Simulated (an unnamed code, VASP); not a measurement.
## One calculation of SiO2, two programs

```
Si O
1.0
     0.00374    3.62917    3.68257
     3.62917    0.00374    3.68257
     3.67556    3.67556   -0.04265
Si O
2 4
Direct
  0.52254 0.48374 0.48740
  0.76626 0.72746 0.76260
  0.57535 0.67465 0.62500
  0.13997 0.64009 0.63078
  0.63596 0.61404 0.12500
  0.60991 0.11003 0.61922
```

Alike in both runs: task single point; functional PBE; k mesh 6 × 6 × 6; occupations gaussian, width 0.02 eV; no spin polarisation.

```csv
,VASP,unnamed code
version,VASP 6.6.1,unnamed code
potentials or method,"VASP PAW PBE potentials, release 64 (Si, O)","scalar-relativistic, plane waves, PAW"
plane-wave cutoff (eV),520,420
valence electrons in the cell,32,32
```

The unnamed code gave:

```
gap on the k mesh at the Fermi level (eV)       : 4.85
least direct gap on the mesh (eV)               : 4.86
pressure (GPa)                                  : 6.9
largest component of the traceless stress (GPa) : 2.91
rms of the force components (eV/Å)              : 1.423
```

Q: Which values does VASP return?

A: gap on the k mesh at the Fermi level (eV): 4.84; least direct gap on the mesh (eV): 4.85; pressure (GPa): 7.0; largest component of the traceless stress (GPa): 2.88; rms of the force components (eV/Å): 1.425.

Atom by atom the forces differ by 0.012 eV/Å (rms over components). With one functional, cell and mesh, what is left measures potentials, basis and numerics.

Caveats: forces of over 1 eV/Å show positions far from the minimum, so gaps and moduli don't describe the material at rest. A k mesh can miss the band edges.

Time and hardware:

|  | VASP | unnamed code |
| --- | --- | --- |
| wall time | not given | 6.4 s |
| run on | 1 core | 1 thread |
| processor | AMD EPYC 9R45 (Zen 5) | not recorded |
| launch command | `mpirun -np 1 vasp_std > vasp.out` | `dft run input.yaml --threads 1 --pin off --max-ram 1331MiB --backend cpu --events-out ev --progress --plain --runs-dir out` |

Each time is that of a single run on a shared host, so it is rough. A time includes anything else that the run computed. The unnamed code was a development build.
